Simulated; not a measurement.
Runs of the program on AgO. It takes space group F-43m (No. 216, cubic). Conventional cell: a = 4.816 Å, b = 4.816 Å, c = 4.816 Å, α = 90.00°, β = 90.00°, γ = 90.00°. Ag (site symmetry -43m) is surrounded by 4 O at 2.09 Å. O (site symmetry -43m) is surrounded by 4 Ag at 2.09 Å.

| task | level | spin | U | cell | hubbard projectors | double counting | points for each segment of the path | gap on the mesh (eV) | pressure (GPa) | relaxed volume (Å³/atom) |
| --- | --- | --- | --- | --- | --- | --- | --- | --- | --- | --- |
| relaxation of cell and atoms | r2SCAN+U | off | Ag d U = 8 eV | relaxed | ortho-atomic (the default) | fll (the default) | - | none | 0.0 | 16.67 |
| band structure | r2SCAN | SOC, no magnetisation | - | as given | - | - | 14 | none | (b) | - |
| relaxation of cell and atoms | r2SCAN+U | off | Ag d U = 4 eV | relaxed | ortho-atomic (the default) | fll (the default) | - | none | 0.0 | 15.97 |
| band structure | r2SCAN | off | - | as given | - | - | 14 | none | 14.2 | - |
| relaxation of cell and atoms | r2SCAN+U | off | Ag d U = 6 eV | relaxed | ortho-atomic (the default) | fll (the default) | - | none | 0.0 | 16.30 |
| relaxation of cell and atoms | r2SCAN+U | off | Ag d U = 5 eV | relaxed | ortho-atomic (the default) | fll (the default) | - | none | 0.0 | (a) |
| relaxation of cell and atoms | r2SCAN+U | off | Ag d U = 2 eV | relaxed | ortho-atomic (the default) | fll (the default) | - | none | 0.0 | 15.70 |
| relaxation of cell and atoms | r2SCAN+U | off | Ag d U = 1 eV | relaxed | ortho-atomic (the default) | fll (the default) | - | none | 0.0 | 15.59 |

Alike in all rows: potentials or basis built-in PAW; k mesh 10 × 10 × 10; cutoff (eV) 500; smearing fermi-dirac 0.05 eV.

Question: Estimate the missing entries.

Answer: (a) 16.13; (b) 14.1.

Caveats: the PAW data sets come from PBE, with cores solved anew for the run's functional, which leaves a small shift of forces and pressure; an odd number of electrons without spin polarisation forces a metal (some runs); a magnetic or distorted state may lie lower (some runs); the plane-wave basis is chosen anew once the cell has moved, so the energies of steps on either side of that aren't comparable (some runs); U without spin polarisation on a metal has little footing (some runs); the volume moved by over 15 % (some runs).

A k mesh can miss the band edges, and rows without SOC leave out spin-orbit coupling on Ag.

A gap of «none» marks a metal or a gap under the smearing width.

Wall-clock times with 2 atoms in the input: r2SCAN band structure, 8.7 s; r2SCAN+U cell relaxation (6 runs), 19 to 32 s each; r2SCAN band structure with spin-orbit coupling, 26 s. They ran on 2 threads of Arm Neoverse V1. Launch command: `dft run input.yaml --threads 2 --pin off --max-ram 5632MiB --backend cpu --events-out ev --progress --plain --runs-dir out`. This isn't a like-for-like benchmark. The hosts were shared, and the program was a development build.
